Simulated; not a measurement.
What is wrong with this input? (TiO)

Someone meant to compute TiO with PBEsol, plane waves and PAW and wrote this input. Its settings were carried over from an input for a code that works in rydberg.

```yaml
crystal:
  lattice:
    - [2.8516080131, 0.0, 0.0]
    - [-1.4258040066, 2.469564981, 0.0]
    - [0.0, 0.0, 5.567503]
  atoms:
    - { symbol: Ti, position: [0.3333333333, 0.6666666667, 0.25] }
    - { symbol: Ti, position: [0.6666666667, 0.3333333333, 0.75] }
    - { symbol: O, position: [0.0, 0.0, 0.0] }
    - { symbol: O, position: [0.0, 0.0, 0.5] }
basis:
  ecutwfc: 25
kpoints:
  mp_grid: { grid: [18, 18, 8] }
hamiltonian:
  xc: pbesol
scf:
  occupations: { method: gaussian, width: 0.1 }
  max_iter: 78
output:
  forces: true
  stress: true
  eigenvalues: true
```

Command:

```bash
dft run input.yaml --threads 1 --pin off --max-ram 2560MiB --backend cpu --events-out ev --progress --plain --runs-dir out
```

Output, shortened:

```text
Error: inconsistent input (basis.ecutwfc, kpoints): the smallest per-k basis holds n_pw = 4 plane waves (k-point 3, counted from 0 among those solved) but the deck needs at least 19 band(s) per channel, and no run solves more bands than the smallest per-k basis has plane waves; raise basis.ecutwfc until the smallest per-k basis, which caps the automatic band count, holds at least 19 plane waves
```

Question: What is wrong, and how is it cured?

Answer: The fault is a cutoff meant in rydberg typed as eV. A bare number is read in eV; 1 Ry is 13.606 eV. The cure is a cutoff in eV, here the recommended one.

Fix (which also takes the iteration limit of the reference run):

```diff
 basis:
-  ecutwfc: 25
+  ecutwfc: 420
 scf:
-  max_iter: 78
```

With the mended input the run converges and gives a pressure of -10.00 GPa, no gap.

The mended run took 15 s on 1 thread of Intel(R) Xeon(R) Platinum 8259CL CPU @ 2.50GHz (Skylake/Cascade Lake) (shared host), peak memory 0.46 GiB.

This form isn't the usual stable structure of the compound.